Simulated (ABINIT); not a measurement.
Crystal: TaRu.

```
Ta Ru
1.0
     3.05300    0.00000    0.00000
     0.00000    3.05300    0.00000
     0.00000    0.00000    3.38900
Ta Ru
1 1
Direct
  0.50000 0.50000 0.50000
  0.00000 0.00000 0.00000
```

Base run:

* Program: ABINIT 10.8.3 (patched build)
* Functional: revPBE
* Potentials or basis: JTH PAW PBE v2.0
* Cutoff: 626 eV
* k mesh: 9 × 9 × 8
* Occupations: fermi-dirac, width 0.05 eV
* Spin: no spin polarisation

Its results: band gap on the k mesh none (metal or under the smearing width); pressure 5.6 GPa.

After a change of settings the same cell gave: band gap on the k mesh none (metal or under the smearing width); pressure -5.6 GPa. Which change was it?
A. functional from revPBE to LDA
B. functional from revPBE to SCAN
C. functional from revPBE to PW91
D. functional from revPBE to r2SCAN

B.

Caveats: the PAW data sets were made with another functional, which shifts forces and pressure a little.

Runs at the PBE level aren't shown here.

Time and hardware: 10 timed runs behind this (inputs of 2 atoms) needed 56 s to 5.3 min of wall time each (median 69 s), on one thread of Intel Xeon Platinum 8488C (Sapphire Rapids). The hosts were shared, so the times are rough.
